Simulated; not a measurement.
## In2Ag: computed properties

Computed with DFT PBEsol, scalar-relativistic, plane waves, PAW.

Settings: cutoff 420 eV, Γ-centred mesh 8×8×8 on the computed 6-atom cell, Gaussian smearing of 0.10 eV; no spin polarisation.

The structure is relaxed at this level of theory with its symmetry kept. Whether it is the stable form of this composition wasn't checked.

Space group I4/mcm (No. 140). a = 6.790 Å, b = 6.790 Å, c = 5.667 Å, α = 90.00°, β = 90.00°, γ = 90.00°
```
atom site symmetry x y z
  In    8h m.2m  0.6552  0.1552  0.0000
  Ag    4a       422  0.0000  0.0000  0.7500
```

Formation energy from the elements' standard states (uncorrected)?

-0.051 eV/atom.

Density of states at the Fermi level?

2.39 states/eV per cell.

Löwdin character within 0.5 eV of the Fermi level?

In 5p 66 %, In 5s 20 %.

Bulk modulus?

67 GPa.

Its pressure derivative?

5.7.

Bader charges (e)?

In (4 in the cell) 0.22, Ag (2 in the cell) -0.44.

Time and hardware: 11 of the runs behind this took 1.3 to 52 s of wall time each (median 20 s), on 1 to 4 threads of AMD EPYC 9R45 (Zen 5), where recorded. Some hosts were shared, so the times are rough. The program was a development build.
